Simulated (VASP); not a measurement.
Wanted: the native input for a VASP 6.6.1 run.

```yaml
Task: relaxation of cell and atoms
Functional: PBE
Potentials_or_basis: VASP PAW PBE potentials, release 64 (Cs_sv, H)
Cutoff: 600 eV
k_mesh: 8 × 8 × 8
Occupations: gaussian, width 0.02 eV
Spin: no spin polarisation
Dipole_correction: no
Further_INCAR_settings: ALGO = Normal; EDIFF = 1e-07; IBRION = 2; EDIFFG = -0.005; NSW = 100; ISIF = 3
```

The structure of CsH lies in POSCAR:

```
CsH
1.0
    0.0000000000      3.1880000000      3.1880000000
    3.1880000000      0.0000000000      3.1880000000
    3.1880000000      3.1880000000      0.0000000000
Cs H
1 1
Direct
    0.0000000000      0.0000000000      0.0000000000
    0.5000000000      0.5000000000      0.5000000000
```

These files were run (other wordings do the same):

INCAR

```
SYSTEM = CsH
PREC = Accurate
ENCUT = 600
EDIFF = 1E-7
ISMEAR = 0
SIGMA = 0.02
LREAL = .False.
LASPH = .True.
NELM = 80
ALGO = Normal
ISIF = 3
LWAVE = .False.
LCHARG = .False.
GGA = PE
IBRION = 2
NSW = 100
EDIFFG = -0.005
```

KPOINTS

```
regular mesh
0
Gamma
  8 8 8
  0 0 0
```

Potentials or basis: VASP PAW PBE potentials, release 64 (Cs_sv, H).

Command:

```bash
$ cat potpaw_PBE.64/Cs_sv/POTCAR potpaw_PBE.64/H/POTCAR > POTCAR
$ mpirun -np 1 vasp_std > vasp.out
```

Results of the run:

```yaml
Relaxed_volume: 33.42 Å³/atom
Relaxed_cell: a = 4.555 Å, b = 4.555 Å, c = 4.555 Å, α = 60.00°, β = 60.00°, γ = 60.00°
Space_group_after_relaxing_to_0.05_Å: Fm-3m (No. 225)
Energy_gained_by_relaxing: 0.9 meV/atom
Ionic_steps: 4
Pressure_after_relaxing: 0.0 GPa
Band_gap_on_the_k_mesh: 2.35 eV, direct
```

Caveat: spin-orbit coupling is left out, which moves the levels of the heavy elements.

It took 50 s on 1 thread of Intel(R) Xeon(R) Platinum 8488C (Sapphire Rapids), on a shared host, peak memory 0.22 GiB.
